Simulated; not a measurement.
A (100) slab of Zr$_{3}$O (P6_322 (No. 182)), 9 planes, outer planes Zr2O (top) and Zr (bottom), with 24 atoms (Zr18O6) in a surface cell of A = 29.468 Å², as cut from the bulk:

```xyz
24
Lattice="5.2154 0.0000 0.0000 0.0000 5.6503 0.0000 0.0000 0.0000 28.0488" Properties=species:S:1:pos:R:3 pbc="T T T"
Zr    0.0000    4.7427    7.5000
Zr    2.6077    0.9076    7.5000
O     3.9115    0.0000    9.1311
Zr    0.0000    1.8664    9.1606
Zr    2.6077    3.7839    9.1606
Zr    2.6077    0.9588   10.7327
Zr    0.0000    4.6915   10.7327
O     1.3038    2.8252   10.7622
Zr    0.0000    1.9175   12.3933
Zr    2.6077    3.7328   12.3933
O     3.9115    2.8252   14.0244
Zr    0.0000    4.6915   14.0540
Zr    2.6077    0.9588   14.0540
Zr    2.6077    3.7839   15.6260
Zr    0.0000    1.8664   15.6260
O     1.3038    0.0000   15.6555
Zr    0.0000    4.7427   17.2866
Zr    2.6077    0.9076   17.2866
O     3.9115    0.0000   18.9177
Zr    0.0000    1.8664   18.9473
Zr    2.6077    3.7839   18.9473
Zr    2.6077    0.9588   20.5193
Zr    0.0000    4.6915   20.5193
O     1.3038    2.8252   20.5488
```

Method: DFT PBE, scalar-relativistic, plane waves, PAW. Cutoff 420 eV; k points 7×6×1 on the computed 24-atom cell (Γ-centred); Gaussian smearing, width 0.10 eV; no spin polarisation. The cell repeats along c with a dipole correction in the vacuum.

Against the same 24 atoms in the bulk, the slab as cut lies 7.239 eV higher and the relaxed slab 6.434 eV higher.

Task: Work out the surface energy before and after relaxation.

Result: The slab has two faces, so γ = (E_slab − N·E_bulk)/(2A), the mean of both. As cut: 7.239/(2 × 29.468) = 0.1228 eV/Å², and 1 eV/Å² = 16.02 J/m², so γ = 1.97 J/m². Relaxed: 6.434/(2 × 29.468) = 0.1092 eV/Å² = 1.75 J/m². Relaxation recovers 11 % of the cost of cutting.

Task: What is the ideal work of this cut, per area?

Result: Griffith's ideal work is 2γ: 3.94 J/m² if the new faces stay rigid, 3.50 J/m² if they relax. Other cuts parallel to this plane can cost less. One thickness was run, 9 planes, so γ can still shift with it.

Wall time of the runs, where recorded: PBE single point (2 runs, 8 to 24 atoms), 52 s to 2.1 min each; PBE cell relaxation (8 atoms), 3.7 min; PBE relaxation (24 atoms), 10 min. They ran on 2 threads of various AMD EPYC and Intel Xeon processors. Launch command: `dft run input.yaml --threads 2 --pin off --max-ram 5120MiB --backend cpu --events-out ev --progress --plain --runs-dir out`. The times give a sense of scale, and aren't a controlled comparison. The hosts were shared, and the program was a development build.
